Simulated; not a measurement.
# Calculated with an electronic-structure code: YSi2Os2, single run

input.yaml:

```yaml
crystal:
  lattice:
    - [0.0, 4.200911, 0.0]
    - [4.200911, 0.0, 0.0]
    - [2.100455, 2.100455, -4.922158]
  atoms:
    - { symbol: "Y", position: [0.0, 0.0, 0.0] }
    - { symbol: Os, position: [0.75, 0.25, 0.5] }
    - { symbol: Os, position: [0.25, 0.75, 0.5] }
    - { symbol: Si, position: [0.375, 0.375, 0.25] }
    - { symbol: Si, position: [0.625, 0.625, 0.75] }
  symmetry: { tolerance: 0.0003 }
kpoints:
  mp_grid: { grid: [4, 4, 4], shift: [0, 0, 0] }
magnetization:
  spin_polarized: false
scf:
  occupations: { method: methfessel_paxton, width: 0.0772 }
hamiltonian:
  pseudopotentials: { kind: paw }
  xc: r2scan
  dispersion: d4
basis:
  ecutwfc: 500
output:
  forces: true
  stress: true
  eigenvalues: true
```

The command:

```bash
dft run input.yaml --threads 1 --pin off --max-ram 2560MiB --backend cpu --events-out ev --progress --plain --runs-dir out
```

Origin of the cell: a database entry, scaled a little.

Output (shortened):

```
SCF iter   1: F=—  HF=-27937.739469 eV  Δρ=1.49e-2  dr2=4.40e-1  dr2_τ=1.17e-1
SCF iter   2: F=—  HF=-27937.740110 eV  S|Δr|=    0.00e0  Δρ=4.58e-3  dr2=1.41e-2  dr2_τ=2.30e-2  defer=15
SCF iter   3: F=—  HF=-27937.744243 eV  S|Δr|=    0.00e0  Δρ=2.63e-3  dr2=6.86e-3  dr2_τ=2.55e-4  defer=15
SCF iter   4: F=—  HF=-27937.744073 eV  S|Δr|=    0.00e0  Δρ=5.99e-4  dr2=5.20e-4  dr2_τ=4.14e-5  defer=15
SCF iter   5: F=—  HF=-27937.744045 eV  S|Δr|=    0.00e0  Δρ=1.41e-4  dr2=2.73e-5  dr2_τ=1.97e-6  defer=15
SCF iter   6: F=—  HF=-27937.744055 eV  S|Δr|=    0.00e0  Δρ=4.62e-5  dr2=4.14e-6  dr2_τ=1.32e-7  defer=15
SCF iter   7: F=—  HF=-27937.744055 eV  S|Δr|=    0.00e0  Δρ=9.70e-6  dr2=1.76e-7  dr2_τ=3.40e-9  defer=15
SCF iter   8: F=-27937.744055 eV  HF=-27937.744055 eV  S|Δr|=    0.00e0  Δρ=2.06e-6  dr2=7.75e-9  dr2_τ=2.62e-10
SCF 1 converged in 8 iterations: F = -27937.744055 eV  dr2 = 7.75e-9
SCF converged after 8 iterations
Stability not checked: this state was not tested for a lower state beside it, because cold or Methfessel-Paxton smearing, or corrected tetrahedra, fill the levels in a way that the test cannot read (fill_not_monotonic; […]
Free energy (F): -27937.744055 eV
Harris-Foulkes:  -27937.744055 eV  (|F-HF|=8.77e-10)
Internal energy: -27937.741094 eV  (E = F + TS)
E sigma→0 (E₀):  -27937.743315 eV
[… 21 lines left out …]
  atom   1  Y      0.000000    -0.000000     0.000000
  atom   2  Os    -0.000000     0.000000    -0.000000
  atom   3  Os     0.000000    -0.000000     0.000000
  atom   4  Si    -0.000000    -0.000000    -1.145334
  atom   5  Si     0.000000     0.000000     1.145334
  max |Σ_I F_I| component: 3.47e-18 eV/Å
--- Stress (GPa, compression-positive) ---
      -10.681397       0.000000       0.000000
        0.000000     -10.681397       0.000000
        0.000000       0.000000      -9.675947
  P = ⅓ Tr σ = -10.3462 GPa (-103.462 kbar)
```

Caveats: no moments, though an odd count or open d shells may carry them; no spin-orbit coupling, though heavy elements are present; settings drawn outside the advised range, so the result may not be the system's; the k mesh is coarse if the cell is a metal.

Time: 7.2 s on 1 thread of Arm Neoverse V2 (shared host), peak memory 0.62 GiB, from the program's own first density.
